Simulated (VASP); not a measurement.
# SrGaSiH (P3m1) in VASP: notebook, part 2 of 2

VASP 6.6.1. Earlier steps stand in the parts before.

## 3. Electric field gradients, PBE

Contents of INCAR:

```
SYSTEM = SrGaSiH
  PREC = Accurate
  ENCUT = 520
  EDIFF = 1E-8
  ISMEAR = -1
  SIGMA = 0.03
  LREAL = .FALSE.
  LASPH = .TRUE.
  NELM = 100
  ALGO = Normal
  ISIF = 2
  LWAVE = .FALSE.
  LCHARG = .FALSE.
  GGA = PE
  LEFG = .TRUE.
  NBANDS = 22
```

Contents of KPOINTS:

```
Automatic mesh
0
G
  7 7 6
  0 0 0
```

Contents of POSCAR:

```
SrGaSiH
1.0
    4.1880995698      0.0000000000      0.0000000000
   -2.0940497849      3.6270006210      0.0000000000
    0.0000000000      0.0000000000      5.0025000000
Sr Ga Si H
1 1 1 1
Direct
    0.0000000000      0.0000000000      0.0000000000
    0.6666666667      0.3333333333      0.5494000000
    0.3333333333      0.6666666667      0.4444000000
    0.6666666667      0.3333333333      0.9031000000
```

Potentials or basis: VASP PAW PBE potentials, release 64 (Sr_sv, Ga_d, Si, H).

Run with:

```bash
> cat potpaw_PBE.64/Sr_sv/POTCAR potpaw_PBE.64/Ga_d/POTCAR potpaw_PBE.64/Si/POTCAR potpaw_PBE.64/H/POTCAR > POTCAR
> mpirun -np 1 vasp_std > vasp.out
```

OUTCAR:

```text
SYSTEM = SrGaSiH
   PREC = Accurate
   ENCUT = 520
   EDIFF = 1E-8
   ISMEAR = -1
   LREAL = .FALSE.
   LASPH = .TRUE.
   NELM = 100
   ISIF = 2
   GGA = PE

 ion  position               nearest neighbor table
   1  0.000  0.000  0.000-   4 2.47   4 2.47   4 2.47   3 3.28   3 3.28   3 3.28   2 3.31   2 3.31
                             2 3.31   2 3.66   2 3.66   2 3.66   3 3.68   3 3.68   3 3.68
   2  0.667  0.333  0.549-   4 1.77   3 2.47   3 2.47   3 2.47   1 3.31   1 3.31   1 3.31   1 3.66
                             1 3.66   1 3.66
   3  0.333  0.667  0.444-   2 2.47   2 2.47   2 2.47   1 3.28   1 3.28   1 3.28   1 3.68   1 3.68
                             1 3.68
   4  0.667  0.333  0.903-   2 1.77   1 2.47   1 2.47   1 2.47

  LATTYP: Found a hexagonal cell.
 ALAT       =     4.1880995698
 C/A-ratio  =     1.1944558425

  Lattice vectors:

 A1 = (   4.1880995698,   0.0000000000,   0.0000000000)
 A2 = (  -2.0940497849,   3.6270006210,   0.0000000000)
 A3 = (   0.0000000000,   0.0000000000,   5.0025000000)

Analysis of symmetry for initial positions (statically):
=====================================================================
 Subroutine PRICEL returns:
 Original cell was already a primitive cell.

 Routine SETGRP: Setting up the symmetry group for a
 hexagonal supercell.

 Subroutine GETGRP returns: Found  6 space group operations
 (whereof  6 operations were pure point group operations)
 out of a pool of 24 trial point group operations.

The static configuration has the point symmetry C_3v.

Analysis of symmetry for dynamics (positions and initial velocities):
=====================================================================
 Subroutine PRICEL returns:
 Original cell was already a primitive cell.

 Routine SETGRP: Setting up the symmetry group for a
 hexagonal supercell.

 Subroutine GETGRP returns: Found  6 space group operations
 (whereof  6 operations were pure point group operations)
 out of a pool of 24 trial point group operations.

The dynamic configuration has the point symmetry C_3v.

 Subroutine INISYM returns: Found  6 space group operations
 (whereof  6 operations are pure point group operations),
 and found     1 'primitive' translations

----------------------------------------------------------------------------------------

                                     Primitive cell

  volume of cell :      75.9892

  direct lattice vectors                    reciprocal lattice vectors
     4.188099570  0.000000000  0.000000000     0.238771783  0.137854953  0.000000000
    -2.094049785  3.627000621  0.000000000     0.000000000  0.275709906  0.000000000
     0.000000000  0.000000000  5.002500000     0.000000000  0.000000000  0.199900050

  length of vectors
     4.188099570  4.188099570  5.002500000     0.275709906  0.275709906  0.199900050

  position of ions in fractional coordinates (direct lattice)
     0.000000000  0.000000000  0.000000000
     0.666666667  0.333333333  0.549400000
[... 95 lines left out ...]
   EFERMI =   0.00;   METHOD = LEGACY
   ISMEAR =    -1;   SIGMA  =   0.03  broadening in eV -4-tet -1-fermi 0-gaus
   EFERMI_NEDOS =   21; number of points for ismear=-14 and -15
   IALGO  =     38    algorithm
   IMIX   =      4    mixing-type and parameters
     AMIX     =   0.40;   BMIX     =  1.00
     AMIX_MAG =   1.60;   BMIX_MAG =  1.00
  volume/ion in A,a.u.               =      19.00       128.20
  Fermi-wavevector in a.u.,A,eV,Ry     =   1.173664  2.217902 18.741835  1.377486
  Thomas-Fermi vector in A             =   2.310073
   LORBIT       =      0    0 simple, 1 ext, 2 COOP (PROOUT), +10 PAW based schemes
   GGA     = PE    functional components
   LHFCALC =     F    Hartree Fock is set to
   AEXX    =    0.0000 exact exchange contribution
   IVDW    =     0    specifies the selected vdW correction
   LEPSILON=     F    determine dielectric tensor
   LRPA    =     F    only Hartree local field effects (RPA)
 non-spin polarized calculation
  energy-cutoff  :      520.00
  volume of cell :       75.99
 maximum number of plane-waves:      2065
 NGX is ok and might be reduce to    32
   NGX = 15   NGY = 15   NGZ = 19

 number of electron      27.9999996 magnetization

 Free energy of the ion-electron system (eV)
  ---------------------------------------------------
  ext. energy  EPLUGINS =         0.00000000
  ---------------------------------------------------
  free energy    TOTEN  =       -15.00036897 eV

  energy without entropy =      -15.00036717  energy(sigma->0) =      -15.00036807

 E-fermi :   4.4251     XC(G=0):  -9.6095

 val. band max:        4.1933819891   @ k =   0.0000   0.0000   0.5000
 cond. band min:       4.7232325859   @ k =   0.4286  -0.0000   0.1667
 fundamental gap:      0.5298505968
 Fermi energy:         4.4250827729

 k-point     1 :       0.0000    0.0000    0.0000
  band No.  band energies     occupation
      1     -31.1047      2.00000
      2     -13.2285      2.00000
      3     -13.0380      2.00000
      4     -13.0380      2.00000
      5     -10.6897      2.00000
      6     -10.6230      2.00000
[... 589 lines left out ...]
     21      10.4424      0.00000
     22      11.5068      0.00000

 [... further k-points ...]

------------------------ aborting loop because EDIFF is reached ----------------------------------------

  FORCE on cell =-STRESS in cart. coord.  units (eV):
  Direction    XX          YY          ZZ          XY          YZ          ZX
  --------------------------------------------------------------------------------------
  -------------------------------------------------------------------------------------
  Total        0.0899057      0.0899057     -0.0262656      0.0000000      0.0000000      0.0000000
  in kB        1.8955970      1.8955970     -0.5537910      0.0000000      0.0000000      0.0000000
  external PRESSURE =       1.0791343 kB  Pullay stress =       0.0000000 kB

 VOLUME and BASIS-vectors are now :
 -----------------------------------------------------------------------------
  energy-cutoff  :      520.00
  volume of cell :       75.99
      direct lattice vectors                 reciprocal lattice vectors
     4.188099570  0.000000000  0.000000000     0.238771783  0.137854953  0.000000000
    -2.094049785  3.627000621  0.000000000     0.000000000  0.275709906  0.000000000
     0.000000000  0.000000000  5.002500000     0.000000000  0.000000000  0.199900050

 POSITION                                       TOTAL-FORCE (eV/Angst)
 -----------------------------------------------------------------------------------
      0.00000      0.00000      0.00000        -0.000000      0.000000     -0.010033
      2.09405      1.20900      2.74837         0.000000     -0.000000     -0.012916
     -0.00000      2.41800      2.22311        -0.000000      0.000000      0.013988
      2.09405      1.20900      4.51776        -0.000000      0.000000      0.008961
 -----------------------------------------------------------------------------------
    total drift:                               -0.000003      0.000002     -0.000167

  FREE ENERGIE OF THE ION-ELECTRON SYSTEM (eV)
  ---------------------------------------------------
  free  energy   TOTEN  =       -15.0003689715 eV

  energy  without entropy=      -15.0003671679  energy(sigma->0) =      -15.00036807

 Electric field gradients (V/A^2)
---------------------------------------------------------------------
 ion       V_xx      V_yy      V_zz      V_xy      V_xz      V_yz
---------------------------------------------------------------------
   1     -17.136   -17.136    34.271    -0.000    -0.000     0.000
   2     -28.545   -28.543    57.088     0.002    -0.000     0.000
   3      13.192    13.192   -26.384     0.000    -0.000     0.000
   4      -1.433    -1.433     2.866     0.001     0.000    -0.000
---------------------------------------------------------------------

 Electric field gradients after diagonalization (V/A^2)
 (convention: |V_zz| > |V_xx| > |V_yy|)
----------------------------------------------------------------------
 ion       V_xx      V_yy      V_zz     asymmetry (V_yy - V_xx)/ V_zz
----------------------------------------------------------------------
   1     -17.136   -17.135    34.271       0.000
   2     -28.546   -28.542    57.088       0.000
   3      13.192    13.192   -26.384       0.000
   4      -1.433    -1.432     2.866       0.000
----------------------------------------------------------------------

           NMR quadrupolar parameters

 Cq : quadrupolar parameter    Cq=e*Q*V_zz/h
 eta: asymmetry parameters     (V_yy - V_xx)/ V_zz
 Q  : nuclear electric quadrupole moment in mb (millibarn)
----------------------------------------------------------------------
 ion       Cq(MHz)       eta       Q (mb)
----------------------------------------------------------------------
   1       0.083       0.000       1.000
   2       0.138       0.000       1.000
   3      -0.064       0.000       1.000
   4       0.007       0.000       1.000
----------------------------------------------------------------------
```

OSZICAR:

```text
N       E                     dE             d eps       ncg     rms          rms(c)
DAV:   1     0.190206733923E+03    0.19021E+03   -0.13220E+04  1832   0.160E+03
DAV:   2     0.336917245899E+01   -0.18684E+03   -0.17742E+03  1898   0.408E+02
DAV:   3    -0.147659516309E+02   -0.18135E+02   -0.17951E+02  2108   0.968E+01
DAV:   4    -0.154886948706E+02   -0.72274E+00   -0.72045E+00  3048   0.169E+01
DAV:   5    -0.154999164356E+02   -0.11222E-01   -0.11218E-01  2094   0.181E+00    0.156E+01
DAV:   6    -0.150904647983E+02    0.40945E+00   -0.55030E-01  2538   0.747E+00    0.948E+00
DAV:   7    -0.150035585939E+02    0.86906E-01   -0.65873E-01  2246   0.431E+00    0.122E+00
DAV:   8    -0.150004995892E+02    0.30590E-02   -0.90974E-02  2094   0.205E+00    0.574E-01
DAV:   9    -0.150002517752E+02    0.24781E-03   -0.10175E-02  2414   0.523E-01    0.180E-01
DAV:  10    -0.150003270282E+02   -0.75253E-04   -0.66090E-04  2162   0.165E-01    0.948E-02
DAV:  11    -0.150003687454E+02   -0.41717E-04   -0.62933E-05  2670   0.499E-02    0.142E-02
DAV:  12    -0.150003690911E+02   -0.34572E-06   -0.44785E-06  2580   0.142E-02    0.110E-02
DAV:  13    -0.150003691977E+02   -0.10658E-06   -0.10017E-06  2338   0.506E-03    0.380E-03
DAV:  14    -0.150003690566E+02    0.14106E-06   -0.96557E-08  2248   0.210E-03    0.103E-03
DAV:  15    -0.150003689885E+02    0.68126E-07   -0.16192E-08  1886   0.841E-04    0.335E-04
DAV:  16    -0.150003689735E+02    0.15019E-07   -0.16332E-09  1336   0.322E-04    0.102E-04
DAV:  17    -0.150003689715E+02    0.19195E-08   -0.44999E-10  1336   0.150E-04
   1 F= -.15000369E+02 E0= -.15000368E+02  d E =-.180368E-05
```

Run time: 62 s. Hardware: 1 thread of Intel Xeon Platinum 8259CL at 2.50GHz (Skylake/Cascade Lake), shared host; peak memory 0.24 GiB.

What came out:

| Property | Result |
| --- | --- |
| Free energy | -15.0004 eV |
| Pressure | 0.1 GPa |
| Largest force | 0.014 eV/Å |
| Band gap on the k mesh | 0.53 eV, indirect (least direct gap 1.12 eV) |

Forces on the atoms (eV/Å):
```
Sr   0.000  0.000 -0.010
Ga   0.000  0.000 -0.013
Si   0.000  0.000  0.014
H    0.000  0.000  0.009
```

Levels at points of the mesh, in eV from the valence-band top:
| k point | band 12 | band 13 | band 14 | band 15 | band 16 | band 17 |
| --- | --- | --- | --- | --- | --- | --- |
| (0.00, 0.00, 0.00) | -1.74 | -0.62 | -0.62 | 0.93 | 3.20 | 3.20 |
| (0.00, 0.00, 0.50) | -0.19 | -0.19 | 0.00 | 1.12 | 1.80 | 1.80 |

Electric field gradients, principal values (V/Å²):
| atom | Vxx | Vyy | Vzz |
| --- | --- | --- | --- |
| 1 Sr | -17.135 | -17.136 | 34.271 |
| 2 Ga | -28.542 | -28.546 | 57.088 |
| 3 Si | 13.192 | 13.192 | -26.384 |
| 4 H | -1.432 | -1.433 | 2.866 |

Caveat: an odd mesh through Γ misses points on the zone boundary, where band edges often lie.
